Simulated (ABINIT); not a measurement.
A run of ABINIT 10.8.3 (patched build):

Contents of run.abi:

```
# Datasets
ndtset 2

# Pseudopotentials
pp_dirpath "./"
pseudos "Ag.GGA_PBE-JTH.xml, Rh.GGA_PBE-JTH.xml"

# Structure
acell 2.7526097796 5.1127117123 5.6138073486 Angstrom
rprim
    -0.9999944448    -0.0013823696     0.0030330614
     0.0012890762     0.9996955498    -0.0246403334
     0.2471505440    -0.4324617393    -0.8671179001
ntypat 2
znucl 47 45
natom 4
typat 1 1 2 2
chkprim 0
chksymtnons 0
tolsym 1.0e-6
xred
   0.7528840400   0.7499880400   0.5004493300
   0.2473752900   0.2521387900   0.5006074600
   0.4960582000   0.1637817100   0.9968508700
   0.0036824600   0.6674247900   0.0020923500

# Plane-wave basis
ecut 353.748021 eV
pawecutdg 26.0

# Exchange and correlation
ixc 11

# SCF cycle
nstep 80

# Output
iomode 3
prteig 0
prtebands 0
prtwf 0

# Dataset 1: electrons
kptopt1 1
ngkpt1 7 4 4
nshiftk1 1
shiftk1 0.0 0.0 0.0
nband1 34
occopt1 6
tsmear1 0.1 eV
tolvrs1 1.0e-10
prtden1 1

# Dataset 2: positron in the electrons' density
positron2 1
ixcpositron2 11
getden2 1
kptopt2 0
nkpt2 1
kpt2 0.0 0.0 0.0
nband2 1
occopt2 2
occ2 1.0
posocc2 1.0
toldfe2 1.0e-7
nline2 10
nnsclo2 2
optforces2 0
optstress2 0
prtden2 0
```

Potentials or basis: JTH PAW PBE v2.0.

The run is started by

```bash
$ abinit run.abi > log 2>&1
```

Hardware: 1 thread of Arm Neoverse V2, on a shared host.

How long does it take, and how much memory?

Run time: 100 s on 1 thread of Arm Neoverse V2, with other jobs on the host, peak memory 0.13 GiB. Counts: scf iterations 25, mpi ranks 1, k points 58, bands 34, plane waves 1056.
